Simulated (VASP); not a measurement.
# CsI: atomic charges with HSE06+D4

CsI:

```
CELL_PARAMETERS angstrom
0.00000 3.90508 3.90508
3.90508 0.00000 3.90508
3.90508 3.90508 0.00000
ATOMIC_POSITIONS crystal
Cs 0.00000 0.00000 0.00000
I 0.50000 0.50000 0.50000
```

The cell comes from a database or a generator and needn't be the stable form of this composition.

| Quantity | Value |
| --- | --- |
| Program | VASP 6.6.1 |
| Task | atomic charges |
| Functional | HSE06 |
| Dispersion | D4 |
| Potentials or basis | VASP PAW PBE potentials, release 64 (Cs_sv, I) |
| Cutoff | 520 eV |
| k mesh | 4 × 4 × 4 |
| Occupations | fermi-dirac, width 0.05 eV |
| Spin | no spin polarisation |
| Grid for exact exchange (PRECFOCK) | Normal |
| Screening parameter | 0.2 1/A |
| Further INCAR settings | ALGO = Normal; EDIFF = 1e-06 |

```json
{
 "Pressure": "-0.4 GPa",
 "Band gap on the k mesh": "4.87 eV, direct",
 "Valence electrons inside the program's atomic spheres": "Cs 6.91; I 4.42",
 "Dispersion energy per atom": "-0.145 eV"
}
```

Levels at points of the mesh, in eV from the valence-band top:
```csv
k point,band 4,band 5,band 6,band 7,band 8,band 9,band 10,band 11,band 12
"(0.00, 0.00, 0.00)",-7.17,-7.17,0.00,0.00,0.00,4.87,6.73,6.73,6.73
"(0.50, 0.00, 0.00)",-7.17,-7.11,-0.79,-0.34,-0.34,6.83,7.41,8.55,8.55
"(0.50, 0.50, 0.00)",-7.24,-7.24,-0.31,-0.10,-0.10,5.46,6.95,8.17,8.56
```

It took 12 min on 1 thread of Intel(R) Xeon(R) Platinum 8375C CPU @ 2.90GHz (Ice Lake), on a shared host, peak memory 0.37 GiB.

Caveat: the PAW data sets were made with another functional, which shifts forces and pressure a little; spin-orbit coupling is left out, which moves the levels of the heavy elements.
